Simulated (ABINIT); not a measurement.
# CuF2 (P4/mmm) in ABINIT: reference runs

How does CuF2 come out in PBEsol? The cell is run as given.

Program: ABINIT 10.8.3 (patched build). These are calculated values, not measurements. Logs are shortened: lines on timing, memory, paths and dates and some standing lists are left out, and cuts for length are marked. The log counts tension as positive stress, the text compression.

**1. Starting point**

It takes space group P4/mmm (No. 123, tetragonal). The conventional cell has a = 3.747 Å, b = 3.747 Å, c = 3.607 Å, α = 90.00°, β = 90.00°, γ = 90.00°. Cu (site symmetry 4/mmm) has 4 F at 1.87 Å as nearest neighbours. F (site symmetry mmm) has 2 Cu at 1.87 Å as nearest neighbours.

The cell comes from a database or a generator and needn't be the stable form of this composition.

**2. Single point, PBEsol**

run.abi reads:

```
# Pseudopotentials
pp_dirpath "./"
pseudos "Cu.upf, F.upf"

# Structure
acell 3.747011 3.747011 3.607305 Angstrom
rprim
     1.0000000000     0.0000000000     0.0000000000
     0.0000000000     1.0000000000     0.0000000000
     0.0000000000     0.0000000000     1.0000000000
ntypat 2
znucl 29 9
natom 3
typat 1 2 2
xred
     0.0000000000     0.0000000000     0.0000000000
     0.0000000000     0.5000000000     0.0000000000
     0.5000000000     0.0000000000     0.0000000000

# Plane-wave basis
ecut 46.0

# k points
kptopt 1
ngkpt 7 7 7
nshiftk 1
shiftk 0.0 0.0 0.0

# Exchange and correlation
ixc -116133

# Bands and occupations
nband 21
occopt 3
tsmear 0.05 eV

# SCF cycle
nstep 100
tolvrs 1.0e-10

# Output
iomode 3
prtwf 0
prtden 0
prteig 0
prtebands 0
```

Potentials or basis: PseudoDojo NC SR PBEsol v0.4.1 standard.

Launch:

```
> abinit run.abi > log 2>&1
```

run.abo:

```text
.Version 10.8.3 of ABINIT
 Symmetries : space group P4/m m m (#123); Bravais tP (primitive tetrag.)
================================================================================
 Values of the parameters that define the memory need of the present run
     intxc =       0    ionmov =       0      iscf =       7    lmnmax =       6
     lnmax =       6     mgfft =      45  mpssoang =       3    mqgrid =    3001
     natom =       3  nloc_mem =       1    nspden =       1   nspinor =       1
    nsppol =       1      nsym =      16    n1xccc =    2501    ntypat =       2
    occopt =       3   xclevel =       2
       mpw =        5126          nfft =       91125          nkpt =          40
================================================================================
================================================================================

--------------------------------------------------------------------------------
------------- Echo of variables that govern the present computation ------------
--------------------------------------------------------------------------------
 -outvars: echo values of preprocessed input variables --------
            acell      7.0808245808E+00  7.0808245808E+00  6.8168185026E+00 Bohr
              amu      6.35460000E+01  1.89984032E+01
             ecut      4.60000000E+01 Hartree
              ixc     -116133
         kptrlatt        7    0    0      0    7    0      0    0    7
          kptrlen      4.77177295E+01
            natom           3
            nband          21
            ngfft          45      45      45
             nkpt          40
            nstep         100
             nsym          16
           ntypat           2
           occopt           3
           prtden           0
        prtebands           0
           prteig           0
            prtwf           0
          spgroup         123
           tolvrs      1.00000000E-10
           tsmear      1.83746611E-03 Hartree
            typat      1  2  2
           xangst      0.0000000000E+00  0.0000000000E+00  0.0000000000E+00
                       0.0000000000E+00  1.8735055000E+00  0.0000000000E+00
                       1.8735055000E+00  0.0000000000E+00  0.0000000000E+00
            xcart      0.0000000000E+00  0.0000000000E+00  0.0000000000E+00
                       0.0000000000E+00  3.5404122904E+00  0.0000000000E+00
                       3.5404122904E+00  0.0000000000E+00  0.0000000000E+00
             xred      0.0000000000E+00  0.0000000000E+00  0.0000000000E+00
                       0.0000000000E+00  5.0000000000E-01  0.0000000000E+00
                       5.0000000000E-01  0.0000000000E+00  0.0000000000E+00
            znucl       29.00000    9.00000

================================================================================

 chkinp: Checking input parameters for consistency.

================================================================================
== DATASET  1 ==================================================================

--- !DatasetInfo
iteration_state: {dtset: 1, }
dimensions: {natom: 3, nkpt: 40, mband: 21, nsppol: 1, nspinor: 1, nspden: 1, mpw: 5126, }
cutoff_energies: {ecut:  46.0, pawecutdg:  -1.0, }
electrons: {nelect:   3.30000000E+01, charge:   0.00000000E+00, occopt:   3.00000000E+00, tsmear:   1.83746611E-03, }
meta: {optdriver: 0, ionmov: 0, optcell: 0, iscf: 7, paral_kgb: 0, }
...

 Real(R)+Recip(G) space primitive vectors, cartesian coordinates (Bohr,Bohr^-1):
 R(1)=  7.0808246  0.0000000  0.0000000  G(1)=  0.1412265  0.0000000  0.0000000
 R(2)=  0.0000000  7.0808246  0.0000000  G(2)=  0.0000000  0.1412265  0.0000000
 R(3)=  0.0000000  0.0000000  6.8168185  G(3)=  0.0000000  0.0000000  0.1466960
 Unit cell volume ucvol=  3.4178217E+02 bohr^3
 Angles (23,13,12)=  9.00000000E+01  9.00000000E+01  9.00000000E+01 degrees

 getcut: wavevector=  0.0000  0.0000  0.0000  ngfft=  45  45  45
         ecut(hartree)=     46.000   => boxcut(ratio)=   2.03528

--- Pseudopotential description ------------------------------------------------
- pspini: atom type   1  psp file is ./Cu.upf
12 -116133 2 -1 1492                          pspcod,pspxc,lmax,lloc,mmax
     nproj     2     2     2

- pspini: atom type   2  psp file is ./F.upf
12 -116133 2 -1 832                           pspcod,pspxc,lmax,lloc,mmax
     nproj     2     2     1

   1.03723556E+03                                ecore*ucvol(ha*bohr**3)
--------------------------------------------------------------------------------

================================================================================

--- !BeginCycle
iteration_state: {dtset: 1, }
solver: {iscf: 7, nstep: 100, nline: 4, wfoptalg: 0, }
tolerances: {tolvrs: 1.00E-10, }
...

     iter   Etot(hartree)      deltaE(h)  residm     vres2
 ETOT  1  -235.67418116330    -2.357E+02 3.141E-01 8.642E+03
 ETOT  2  -235.22960680363     4.446E-01 1.072E-01 1.722E+04
 ETOT  3  -238.14086006814    -2.911E+00 5.877E-02 2.075E+03
 ETOT  4  -238.42458215892    -2.837E-01 1.622E-02 6.722E+02
 ETOT  5  -238.52047492919    -9.589E-02 1.823E-03 1.705E+02
 ETOT  6  -238.54138212854    -2.091E-02 9.461E-04 5.343E+01
 ETOT  7  -238.54781909862    -6.437E-03 5.309E-04 1.702E+01
 ETOT  8  -238.55083053611    -3.011E-03 1.955E-04 4.418E-01
 ETOT  9  -238.55090761125    -7.708E-05 1.021E-04 2.846E-03
 ETOT 10  -238.55090792589    -3.146E-07 2.452E-05 5.631E-04
 ETOT 11  -238.55090800488    -7.899E-08 1.862E-05 5.701E-05
 ETOT 12  -238.55090801096    -6.078E-09 5.583E-06 9.579E-07
 ETOT 13  -238.55090801109    -1.254E-10 5.724E-06 1.003E-07
 ETOT 14  -238.55090801112    -3.243E-11 1.730E-06 2.606E-09
 ETOT 15  -238.55090801110     2.461E-11 1.769E-06 2.399E-10
 ETOT 16  -238.55090801109     6.651E-12 6.978E-07 1.257E-11

 At SCF step   16       vres2   =  1.26E-11 < tolvrs=  1.00E-10 =>converged.

 Cartesian components of stress tensor (hartree/bohr^3)
  sigma(1 1)=  1.60734986E-04  sigma(3 2)=  0.00000000E+00
  sigma(2 2)=  1.60734986E-04  sigma(3 1)=  0.00000000E+00
  sigma(3 3)=  2.28647242E-06  sigma(2 1)=  0.00000000E+00

--- !ResultsGS
iteration_state: {dtset: 1, }
comment   : Summary of ground state results
lattice_vectors:
- [  7.0808246,   0.0000000,   0.0000000, ]
- [  0.0000000,   7.0808246,   0.0000000, ]
- [  0.0000000,   0.0000000,   6.8168185, ]
lattice_lengths: [   7.08082,    7.08082,    6.81682, ]
lattice_angles: [ 90.000,  90.000,  90.000, ] # degrees, (23, 13, 12)
lattice_volume:   3.4178217E+02
convergence: {deltae:  6.651E-12, res2:  1.257E-11, residm:  6.978E-07, diffor: null, }
etotal    :  -2.38550908E+02
entropy   :   0.00000000E+00
fermie    :  -2.97026605E-02
cartesian_stress_tensor: # hartree/bohr^3
- [  1.60734986E-04,   0.00000000E+00,   0.00000000E+00, ]
- [  0.00000000E+00,   1.60734986E-04,   0.00000000E+00, ]
- [  0.00000000E+00,   0.00000000E+00,   2.28647242E-06, ]
pressure_GPa:  -3.1751E+00
xred      :
- [  0.0000E+00,   0.0000E+00,   0.0000E+00, Cu]
- [  0.0000E+00,   5.0000E-01,   0.0000E+00,  F]
- [  5.0000E-01,   0.0000E+00,   0.0000E+00,  F]
cartesian_forces: # hartree/bohr
- [ -0.00000000E+00,  -0.00000000E+00,  -0.00000000E+00, ]
- [ -0.00000000E+00,  -0.00000000E+00,  -0.00000000E+00, ]
- [ -0.00000000E+00,  -0.00000000E+00,  -0.00000000E+00, ]
force_length_stats: {min:   0.00000000E+00, max:   0.00000000E+00, mean:   0.00000000E+00, }
...

 Integrated electronic density in atomic spheres:
 ------------------------------------------------
 Atom  Sphere_radius  Integrated_density
    1        2.00000         17.22236047
    2        2.00000          7.07221290
    3        2.00000          7.07221290
================================================================================

 ----iterations are completed or convergence reached----

 Mean square residual over all n,k,spin=   26.064E-10; max=  69.778E-08
 reduced coordinates (array xred) for    3 atoms
       0.000000000000      0.000000000000      0.000000000000
       0.000000000000      0.500000000000      0.000000000000
       0.500000000000      0.000000000000      0.000000000000
 rms dE/dt=  0.0000E+00; max dE/dt=  0.0000E+00; dE/dt below (all hartree)
    1       0.000000000000      0.000000000000      0.000000000000
    2       0.000000000000      0.000000000000      0.000000000000
    3       0.000000000000      0.000000000000      0.000000000000

 cartesian coordinates (angstrom) at end:
    1      0.00000000000000     0.00000000000000     0.00000000000000
    2      0.00000000000000     1.87350550000000     0.00000000000000
    3      1.87350550000000     0.00000000000000     0.00000000000000

 cartesian forces (hartree/bohr) at end:
    1     -0.00000000000000    -0.00000000000000    -0.00000000000000
    2     -0.00000000000000    -0.00000000000000    -0.00000000000000
    3     -0.00000000000000    -0.00000000000000    -0.00000000000000
 frms,max,avg= 0.0000000E+00 0.0000000E+00   0.000E+00  0.000E+00  0.000E+00 h/b

 cartesian forces (eV/Angstrom) at end:
    1     -0.00000000000000    -0.00000000000000    -0.00000000000000
    2     -0.00000000000000    -0.00000000000000    -0.00000000000000
    3     -0.00000000000000    -0.00000000000000    -0.00000000000000
 frms,max,avg= 0.0000000E+00 0.0000000E+00   0.000E+00  0.000E+00  0.000E+00 e/A
 length scales=  7.080824580764  7.080824580764  6.816818502618 bohr
              =  3.747011000000  3.747011000000  3.607305000000 angstroms
 Fermi (or HOMO) energy (hartree) =  -0.02970   Average Vxc (hartree)=  -0.30650
 Eigenvalues (hartree) for nkpt=  40  k points:
 kpt#   1, nband= 21, wtk=  0.00292, kpt=  0.0000  0.0000  0.0000 (reduced coord)
  -4.12579   -2.57463   -2.57463   -2.54898   -0.84845   -0.82247   -0.21517   -0.21517
  -0.14766   -0.11653   -0.11349   -0.11349   -0.09714   -0.08524   -0.08340   -0.08158
  -0.08158    0.08866    0.37061    0.45222    0.49108
      occupation numbers for kpt#   1
   2.00000    2.00000    2.00000    2.00000    2.00000    2.00000    2.00000    2.00000
   2.00000    2.00000    2.00000    2.00000    2.00000    2.00000    2.00000    2.00000
   2.00000    0.00000    0.00000    0.00000    0.00000
 prteigrs : prtvol=0 or 1, do not print more k-points.

--- !EnergyTerms
iteration_state     : {dtset: 1, }
comment             : Components of total free energy in Hartree
kinetic             :  1.19299300168230E+02
hartree             :  1.11683802096514E+02
xc                  : -3.38455603466368E+01
Ewald energy        : -1.02496114639853E+02
psp_core            :  3.03478546691775E+00
local_psp           : -2.97389883719556E+02
non_local_psp       : -3.88369230154722E+01
internal            : -2.38550593989857E+02
'-kT*entropy'       : -3.14021232087509E-04
total_energy        : -2.38550908011089E+02
total_energy_eV     : -6.49130089721923E+03
band_energy         : -2.96929565681391E+01
...

 Cartesian components of stress tensor (hartree/bohr^3)
  sigma(1 1)=  1.60734986E-04  sigma(3 2)=  0.00000000E+00
  sigma(2 2)=  1.60734986E-04  sigma(3 1)=  0.00000000E+00
  sigma(3 3)=  2.28647242E-06  sigma(2 1)=  0.00000000E+00

-Cartesian components of stress tensor (GPa)         [Pressure= -3.1751E+00 GPa]
- sigma(1 1)=  4.72898657E+00  sigma(3 2)=  0.00000000E+00
- sigma(2 2)=  4.72898657E+00  sigma(3 1)=  0.00000000E+00
- sigma(3 3)=  6.72703412E-02  sigma(2 1)=  0.00000000E+00

== END DATASET(S) ==============================================================
================================================================================

 -outvars: echo values of variables after computation  --------
            acell      7.0808245808E+00  7.0808245808E+00  6.8168185026E+00 Bohr
           etotal     -2.3855090801E+02
            fcart     -0.0000000000E+00 -0.0000000000E+00 -0.0000000000E+00
                      -0.0000000000E+00 -0.0000000000E+00 -0.0000000000E+00
                      -0.0000000000E+00 -0.0000000000E+00 -0.0000000000E+00
           strten      1.6073498643E-04  1.6073498643E-04  2.2864724229E-06
                       0.0000000000E+00  0.0000000000E+00  0.0000000000E+00
           xangst      0.0000000000E+00  0.0000000000E+00  0.0000000000E+00
                       0.0000000000E+00  1.8735055000E+00  0.0000000000E+00
                       1.8735055000E+00  0.0000000000E+00  0.0000000000E+00
             xred      0.0000000000E+00  0.0000000000E+00  0.0000000000E+00
                       0.0000000000E+00  5.0000000000E-01  0.0000000000E+00
                       5.0000000000E-01  0.0000000000E+00  0.0000000000E+00
 Calculation completed.
```

Wall time 2.9 min (1 thread of Arm Neoverse V2, shared host); peak memory 0.14 GiB.

What came out:

```
Free energy                                           : -6491.3009 eV
Pressure                                              : -3.2 GPa
Band gap on the k mesh                                : none (metal or under the smearing width)
Valence electrons inside the program's atomic spheres : Cu 17.22; F 7.07
```

Caveat: an odd number of electrons without spin polarisation forces a metal; a magnetic or distorted state may lie lower; the run has no spin polarisation; semilocal functionals often make such compounds metallic where correlation or magnetic order opens a gap, which also shifts bond lengths.
